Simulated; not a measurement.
## BiAsO4: gradients before and after relaxing the atoms

Start: a COD entry.

Space group P2_1/c (No. 14); a = 6.7320, b = 7.1590, c = 8.3017 Å, β = 126.78°.

| site | Wyckoff | site symmetry | x | y | z |
| --- | --- | --- | --- | --- | --- |
| Bi | 4e | 1 | 0.8025 | 0.1337 | 0.7184 |
| As | 4e | 1 | 0.3135 | 0.1625 | 0.7011 |
| O9 | 4e | 1 | 0.1661 | 0.0011 | 0.7382 |
| O13 | 4e | 1 | 0.1321 | 0.3536 | 0.6130 |
| O17 | 4e | 1 | 0.3587 | 0.1025 | 0.5269 |
| O21 | 4e | 1 | 0.6109 | 0.2074 | 0.8910 |

One atom of each set is listed.

Method: Kohn–Sham DFT, PBE, plane waves and PAW, scalar-relativistic, 420 eV cutoff, Γ-centred 4×3×4 k-points, Fermi–Dirac smearing 0.02 eV.

The largest force at the start is 1.0 eV/Å. Relaxing the ions at fixed cell moves them by 0.043 Å at most (atom 19, O) and 0.033 Å rms.

| site | moved (Å) | first shell before | first shell after | V_zz before (10²¹ V/m²) | η before |
| --- | --- | --- | --- | --- | --- |
| Bi | 0.041 | 8 O at 2.33–2.65 Å | 8 O at 2.36–2.60 Å | 3.41 | 0.65 |
| As | 0.002 | 4 O at 1.67–1.70 Å | 4 O at 1.69–1.73 Å | 5.38 | 0.95 |
| O9 | 0.028 | 1 As at 1.67 Å | 1 As at 1.69 Å | 12.66 | 0.41 |
| O13 | 0.036 | 1 As at 1.68 Å | 1 As at 1.71 Å | 11.32 | 0.62 |
| O17 | 0.043 | 1 As at 1.70 Å | 1 As at 1.73 Å | 10.46 | 0.61 |
| O21 | 0.030 | 1 As at 1.68 Å | 1 As at 1.70 Å | 12.04 | 0.55 |

Q: What are V_zz and η after the relaxation?

A: 

| site | V_zz after | η after | change of V_zz |
| --- | --- | --- | --- |
| Bi | 2.54 | 0.66 | -0.87 |
| As | 5.03 | 0.86 | -0.35 |
| O9 | 13.32 | 0.40 | +0.66 |
| O13 | 11.88 | 0.60 | +0.56 |
| O17 | 10.90 | 0.56 | +0.44 |
| O21 | 12.67 | 0.53 | +0.63 |

The largest change of V_zz is on Bi, from 3.41 to 2.54. In per cent, |V_zz| changes by -25 on Bi, -6 on As, +4 to +5 on O (all sites that start above 0.5).

Spin–orbit coupling is left out, which by the program's warning shifts gradients at and beside heavy atoms such as Bi by some per cent, and by up to a factor of two.
After: At this cell the principal stresses reach 5 GPa in size with PBE, which can matter for small gradients.

Time and hardware: of two timed runs behind this (inputs of 24 atoms), the shorter needed 71 s of wall time and the longer 5.3 min, on one thread of Arm Neoverse V2. Launch command: `dft run input.yaml --threads 1 --pin off --max-ram 3072MiB --backend cpu --events-out ev --progress --plain --runs-dir out`. The hosts were shared with other jobs. The program was a development build.
